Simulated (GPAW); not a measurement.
# MgS (Niningerite) (Fm-3m) in GPAW: settings compared

Aim: see how the results for MgS (Niningerite) move with the level of theory and the settings. Levels: r2SCAN+D3(BJ), LDA. Tasks: equation of state, one-shot levels of the hybrid HSE06.

Program: GPAW 26.7.0. These are calculated values, not measurements. Logs are shortened: lines on timing, memory, paths and dates and some standing lists are left out, and cuts for length are marked. The log counts tension as positive stress, the text compression.

### 1 The crystal as given

It takes space group Fm-3m (No. 225, cubic). Conventional cell: a = 5.203 Å, b = 5.203 Å, c = 5.203 Å, α = 90.00°, β = 90.00°, γ = 90.00°. S (site symmetry m-3m) has 6 Mg at 2.60 Å as nearest neighbours. Around Mg (site symmetry m-3m) lie 6 S at 2.60 Å.

### 2 Equation of state, r2SCAN+D3(BJ)

The input, run.py:

```python
from ase.calculators.mixing import SumCalculator
from ase.eos import EquationOfState
from ase.io import Trajectory
from ase.spacegroup import crystal
from ase.units import GPa
from dftd3.ase import DFTD3
from gpaw import GPAW, PW

# S 4b
# Mg 4a
atoms = crystal(['S', 'Mg'],
                basis=[[0.5, 0.0, 0.0],
                       [0.0, 0.0, 0.0]],
                spacegroup=225, setting=1,  # Fm-3m
                cellpar=[5.2033, 5.2033, 5.2033, 90.0, 90.0, 90.0],
                primitive_cell=True)

traj = Trajectory('eos.traj', 'w')
volumes, energies = [], []
for x in [0.94, 0.96, 0.98, 1.0, 1.02, 1.04, 1.06]:
    a = atoms.copy()
    a.set_cell(atoms.cell * x**(1 / 3), scale_atoms=True)
    calc = GPAW(mode=PW(800),
                xc='MGGA_X_R2SCAN+MGGA_C_R2SCAN',
                kpts={'size': (7, 7, 7), 'gamma': True},
                occupations={'name': 'fermi-dirac', 'width': 0.05},
                nbands=16,
                convergence={'density': 1e-05, 'energy': 1e-05},
                maxiter=150,
                txt=f'eos-{x:.2f}.txt')
    a.calc = SumCalculator([calc, DFTD3(method='r2scan', damping='d3bj')])
    energies.append(a.get_potential_energy())
    volumes.append(a.get_volume())
    p = -a.get_stress()[:3].mean() / GPa
    calc.write(f'eos-{x:.2f}.gpw')
    traj.write(a)
    print(f'{x:.2f} {volumes[-1]:10.4f} A^3 {energies[-1]:14.6f} eV {p:9.3f} GPa', flush=True)

v0, e0, B = EquationOfState(volumes, energies, eos='birchmurnaghan').fit()
print(f'V0 = {v0:.4f} A^3, E0 = {e0:.6f} eV, B0 = {B / GPa:.2f} GPa')
```

Potentials or basis: GPAW PAW data sets (gpaw-data 1.2.1), pw.

Launch:

```console
$ OMP_NUM_THREADS=1 python run.py
```

Output:

```text
__  _  _
 | _ |_)|_||  |
 |__||  | ||/\| - 26.7.0

Input parameters:
  mode=PW(ecut=800.0),
  convergence={'density': 1e-05, 'energy': 1e-05},
  kpts=MonkhorstPack(size=(7, 7, 7), gamma=True),
  maxiter=150,
  nbands=16,
  occupations=Occupations(name='fermi-dirac', width=0.05),
  xc=XC(name='MGGA_X_R2SCAN+MGGA_C_R2SCAN')

Diagonalizing LCAO Hamiltonian
Converting LCAO to pw mode

               S

       Mg

Atoms  # Å, Bohr magnetons
|   | symbol |        x |        y |        z |    initial magnetic moments |
|---|--------|----------|----------|----------|-----------------------------|
| 0 |      S | 2.548540 | 2.548540 | 2.548540 | ( 0.0000,  0.0000,  0.0000) |
| 1 |     Mg | 0.000000 | 0.000000 | 0.000000 | ( 0.0000,  0.0000,  0.0000) |

Unit cell  # Å
| periodic |        x |        y |        z |  lengths |    angles |
|----------|----------|----------|----------|----------|-----------|
|      yes | 0.000000 | 2.548540 | 2.548540 | 3.604180 | 60.000000 |
|      yes | 2.548540 | 0.000000 | 2.548540 | 3.604180 | 60.000000 |
|      yes | 2.548540 | 2.548540 | 0.000000 | 3.604180 | 60.000000 |

Number of symmetries: 48
Symmetry operations  # r_c * U_cc + t_c -> r_c
|    | kind |            matrix            |
|----|------|------------------------------|
|  0 |  σ   |  1, 0, 0,  1, 0,-1,  1,-1, 0 |
|  1 |  C2  |  1, 0, 0,  1,-1, 0,  1, 0,-1 |
|  2 |  E   |  1, 0, 0,  0, 1, 0,  0, 0, 1 |
|  3 |  σ   |  1, 0, 0,  0, 0, 1,  0, 1, 0 |
|  4 |  C4  |  1, 0,-1,  1, 0, 0,  1,-1, 0 |
|  5 |  S6  |  1, 0,-1,  1,-1, 0,  1, 0, 0 |
|  6 |  σ   |  1, 0,-1,  0, 1,-1,  0, 0,-1 |
|  7 |  C3  |  1, 0,-1,  0, 0,-1,  0, 1,-1 |
|  8 |  S6  |  1,-1, 0,  1, 0, 0,  1, 0,-1 |
|  9 |  C4  |  1,-1, 0,  1, 0,-1,  1, 0, 0 |
| 10 |  C3  |  1,-1, 0,  0,-1, 1,  0,-1, 0 |
| 11 |  σ   |  1,-1, 0,  0,-1, 0,  0,-1, 1 |
| 12 |  σ   |  0, 1, 0,  1, 0, 0,  0, 0, 1 |
| 13 |  C4  |  0, 1, 0,  0, 1,-1, -1, 1, 0 |
| 14 |  C3  |  0, 1, 0,  0, 0, 1,  1, 0, 0 |
| 15 |  S6  |  0, 1, 0, -1, 1, 0,  0, 1,-1 |
| 16 |  C2  |  0, 1,-1,  1, 0,-1,  0, 0,-1 |
| 17 |  σ   |  0, 1,-1,  0, 1, 0, -1, 1, 0 |
| 18 |  S4  |  0, 1,-1,  0, 0,-1,  1, 0,-1 |
| 19 |  C4  |  0, 1,-1, -1, 1, 0,  0, 1, 0 |
| 20 |  C3  |  0, 0, 1,  1, 0, 0,  0, 1, 0 |
| 21 |  σ   |  0, 0, 1,  0, 1, 0,  1, 0, 0 |
| 22 |  S6  |  0, 0, 1,  0,-1, 1, -1, 0, 1 |
| 23 |  C4  |  0, 0, 1, -1, 0, 1,  0,-1, 1 |
| 24 |  S4  |  0, 0,-1,  1, 0,-1,  0, 1,-1 |
| 25 |  C3  |  0, 0,-1,  0, 1,-1,  1, 0,-1 |
| 26 |  C2  |  0, 0,-1,  0,-1, 0, -1, 0, 0 |
| 27 |  S6  |  0, 0,-1, -1, 0, 0,  0,-1, 0 |
| 28 |  S4  |  0,-1, 1,  1,-1, 0,  0,-1, 0 |
| 29 |  C4  |  0,-1, 1,  0, 0, 1, -1, 0, 1 |
| 30 |  C2  |  0,-1, 1,  0,-1, 0,  1,-1, 0 |
| 31 |  σ   |  0,-1, 1, -1, 0, 1,  0, 0, 1 |
| 32 |  C3  |  0,-1, 0,  1,-1, 0,  0,-1, 1 |
| 33 |  S6  |  0,-1, 0,  0, 0,-1, -1, 0, 0 |
| 34 |  S4  |  0,-1, 0,  0,-1, 1,  1,-1, 0 |
| 35 |  C2  |  0,-1, 0, -1, 0, 0,  0, 0,-1 |
| 36 |  C2  | -1, 1, 0,  0, 1, 0,  0, 1,-1 |
| 37 |  S6  | -1, 1, 0,  0, 1,-1,  0, 1, 0 |
| 38 |  S4  | -1, 1, 0, -1, 0, 1, -1, 0, 0 |
| 39 |  C3  | -1, 1, 0, -1, 0, 0, -1, 0, 1 |
| 40 |  S6  | -1, 0, 1,  0, 0, 1,  0,-1, 1 |
| 41 |  C2  | -1, 0, 1,  0,-1, 1,  0, 0, 1 |
| 42 |  C3  | -1, 0, 1, -1, 1, 0, -1, 0, 0 |
| 43 |  S4  | -1, 0, 1, -1, 0, 0, -1, 1, 0 |
| 44 |  C2  | -1, 0, 0,  0, 0,-1,  0,-1, 0 |
| 45 |  i   | -1, 0, 0,  0,-1, 0,  0, 0,-1 |
| 46 |  σ   | -1, 0, 0, -1, 1, 0, -1, 0, 1 |
| 47 |  C2  | -1, 0, 0, -1, 0, 1, -1, 1, 0 |

BZ-sampling:
  Number of BZ points: 343
  Number of IBZ points: 20

  Monkhorst-Pack size: [7, 7, 7]
  Monkhorst-Pack shift: [0, 0, 0]

K-points  # in reciprocal-cell coordinates
|     |                                coordinates |     weight |
|-----|--------------------------------------------|------------|
|   0 | (  0.00000000,   0.00000000,   0.00000000) | 0.00291545 |
|   1 | (  0.14285714,   0.14285714,   0.00000000) | 0.01749271 |
|   2 | (  0.14285714,   0.14285714,   0.14285714) | 0.02332362 |
|   3 | (  0.28571429,   0.14285714,   0.14285714) | 0.03498542 |
|   4 | (  0.28571429,   0.28571429,   0.00000000) | 0.01749271 |
|   5 | (  0.28571429,   0.28571429,   0.14285714) | 0.06997085 |
|   6 | (  0.28571429,   0.28571429,   0.28571429) | 0.02332362 |
|   7 | (  0.42857143,  -0.28571429,  -0.28571429) | 0.03498542 |
|   8 | (  0.42857143,   0.28571429,  -0.42857143) | 0.13994169 |
|   9 | (  0.42857143,   0.28571429,  -0.28571429) | 0.06997085 |
| ... |                                            |            |
|  19 | (  0.42857143,   0.42857143,   0.42857143) | 0.02332362 |

Plane wave coefficients: 1721
Cutoff: 800.0 eV

Spin-components: 1 (collinear spins)
Bands:           16
Projectors:      10
Spin-degeneracy: 2
Datatype:        complex128

Parallelization:
  kpt:    1
  domain: 1
  band:   1

Density:
  Valence electrons: 16.0
  Components: 1
  Grid points: [24 24 24]
  Charge: 0.0  # |e|

Potential:
  Grid points: [24 24 24]

species:
  S:
    name:    Sulfur
    Z:       16.0
    valence: 6
    core:    10
    charge:  0.0  # [|e|]
    compensation charges:
      type: gauss
      rc: 0.24  # [Å]
      lmax: 2
    cutoffs:
      filter: 1.77  # [Å]
      core: 1.66  # [Å]
    projectors
    | kind |    occ | energy [eV] | rcut [Å] |
    |------|--------|-------------|----------|
    |   3s |  2.000 |     -17.254 |    0.974 |
    |   3p |  4.000 |      -7.008 |    0.979 |
    |    s |        |       9.957 |    0.974 |
    |    p |        |      20.203 |    0.979 |
    |    d |        |       0.000 |    0.900 |

    Using partial waves for S as LCAO basis

  Mg:
    name:    Magnesium
    Z:       12.0
    valence: 10
    core:    2
    charge:  0.0  # [|e|]
    compensation charges:
      type: gauss
      rc: 0.33  # [Å]
      lmax: 2
    cutoffs:
      filter: 1.86  # [Å]
      core: 0.54  # [Å]
    projectors
    | kind |    occ | energy [eV] | rcut [Å] |
    |------|--------|-------------|----------|
    |   2s |  2.000 |     -79.840 |    1.090 |
    |   3s |  2.000 |      -4.705 |    1.090 |
    |   2p |  6.000 |     -46.613 |    1.085 |
    |   3p |  0.000 |      -1.330 |    1.085 |
    |    d |        |       0.000 |    1.037 |

    Using partial waves for Mg as LCAO basis

Reference energy: -16307.264786  # eV

eigensolver:
  PPCG
  Converge bands: occupied
  niter=2

density mixing:
  MSR1-Mixer
  Pratt-step length: 0.05
  Maximum mixing coefficient: 0.75
  Old densities: 10
  SVD Regularization: 0.005
  Good broyden scale: 1.0
  Trust region scale: 1.0
  Backstep threshold: 4.0
  History deletion threshold: 6.0
  Fourier metric: weight=20.0, sigma=0.015

occupation numbers:
  Fermi-Dirac:
    width: 0.0500  # eV

poisson solver:
  ecut: 6400.0  # eV

xc functional:
  name: MGGA_X_R2SCAN+MGGA_C_R2SCAN with 2 nearest neighbor stencil

convergence criteria:
[... 6 lines left out ...]
|iter     | |      energy | eigst |  dens |
|---------|-|-------------|-------|-------|
|iter:   1| |  -18.060501 | -0.07 |       |
|iter:   2| |  -15.510715 | -1.56 | -1.17 |
|iter:   3| |-1019014.643401 | +5.39 | -1.16 |
|iter:   4| |   13.383854 | +2.18 | +1.87 |
|iter:   5| |  -15.416415 | +1.16 | -0.46 |
|iter:   6| |  -15.375976 | -0.81 | -1.60 |
|iter:   7| |  -15.371709 | -2.95 | -2.12 |
|iter:   8| |  -15.372786 | -3.71 | -2.39 |
|iter:   9| |  -15.372176 | -4.87 | -2.54 |
|iter:  10| |  -15.371965 | -5.62 | -2.73 |
|iter:  11| |  -15.371899 | -6.21 | -2.88 |
|iter:  12| |  -15.371818c| -5.67 | -2.98 |
|iter:  13| |  -15.371793c| -5.72 | -3.30 |
|iter:  14| |  -15.371793c| -7.40 | -4.72 |
|iter:  15| |  -15.371793c| -7.80c| -5.13c|

Converged in 15 steps
Energy contributions relative to reference atoms: (reference = -16307.264786)

Energy contributions:
  Kinetic:          14.070169
  Coulomb:         -11.085792
  Zero:             -0.077363
  External:          0.000000
  Xc:              -18.278807
  Entropy:          -0.000000
  Spinorbit:         0.000000
  ----------------------------
  Free energy:     -15.371793
  Extrapolated:    -15.371793

dipole moment: (-7.270654, -7.270654, -7.270654)  # |e|*Ang

Fermi level: 7.728
Eigenvalues  # (at kpt = [0.000, 0.000, 0.000])
| band index |      eig [eV] | occ [0-2] |
|------------|---------------|-----------|
|          0 |       -72.539 |     2.000 |
|          1 |       -37.665 |     2.000 |
|          2 |       -37.665 |     2.000 |
|          3 |       -37.665 |     2.000 |
|          4 |        -8.525 |     2.000 |
|          5 |         5.032 |     2.000 |
[... 8 lines left out ...]
|         14 |        18.752 |     0.000 |
|         15 |        20.012 |     0.000 |

Gap: 3.834 eV
Transition (v -> c):
  (s=0, k=0, n=7, [0.00, 0.00, 0.00]) -> (s=0, k=16, n=8, [0.43, 0.43, 0.00])
Direct/indirect transitions are different
Direct gap: 5.186 eV
Transition at: (s=0, k=0, n=7, [0.00, 0.00, 0.00])

Stress tensor  # eV/Ang^3
|         x |         y |         z |
|-----------|-----------|-----------|
| -0.036073 |  0.000000 |  0.000000 |
|  0.000000 | -0.036073 |  0.000000 |
|  0.000000 |  0.000000 | -0.036073 |

# Writing to eos-0.94.gpw (mode='')
```

Wall time 5.3 min (1 thread of Intel Xeon Platinum 8488C (Sapphire Rapids), shared host); peak memory 0.6 GiB.

Results:

- Equilibrium volume: 17.31 Å³/atom (rough: see the caveat)
- Bulk modulus: 83 GPa (rough)

Energy against volume, from the lowest point:
```csv
volume (Å³/atom),energy (meV/atom)
16.553,9.21
16.905,2.51
17.257,0.00
17.609,1.16
17.962,5.81
18.314,13.54
18.666,24.04
```

Caveat: the PAW data sets were made with another functional, which shifts forces and pressure a little.

(Part 1 of 2 ends here.)
